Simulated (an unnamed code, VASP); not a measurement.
**Two plane-wave programs on Fe**

```xyz
1
Lattice="-1.3603 1.3603 1.3603 1.3603 -1.3603 1.3603 1.3603 1.3603 -1.3603" Properties=species:S:1:pos:R:3 pbc="T T T"
Fe    0.0000    0.0000    0.0000
```

Alike in both runs: task single point; functional PBE; k mesh 22 × 22 × 22; occupations gaussian, width 0.05 eV; no spin polarisation.

```csv
,VASP,unnamed code
version,VASP 6.6.1,unnamed code
potentials or method,"VASP PAW PBE potentials, release 64 (Fe)","scalar-relativistic, plane waves, PAW"
plane-wave cutoff (eV),520,420
valence electrons in the cell,8,16
```

|  | VASP | unnamed code | unnamed code less VASP |
| --- | --- | --- | --- |
| gap on the k mesh at the Fermi level (eV) | none | none | - |
| pressure (GPa) | 11.4 | 12.1 | +0.75 |

A gap of «none» marks a metal or a gap that the smearing closes. The two sets of potentials don't hold the same shells in valence.

Caveats: the run has no spin polarisation. Spin polarisation is off, so any magnetic state and its effect on volume and gap are missing.

Run times:

|  | VASP | unnamed code |
| --- | --- | --- |
| wall time | not given | 2.4 s |
| run on | 1 core | 1 thread |
| processor | AMD EPYC 7R13 (Zen 3) | Intel Xeon at 2.7 GHz |
| launch command | `mpirun -np 1 vasp_std > vasp.out` | `dft run input.yaml --threads 1 --pin off --max-ram 2560MiB --backend cpu --events-out ev --progress --plain --runs-dir out` |

Each time is that of a single run on a host shared with other jobs, which can slow it. A run may also have computed things that aren't shown. The unnamed code was a development build. These times show the scale of the cost.
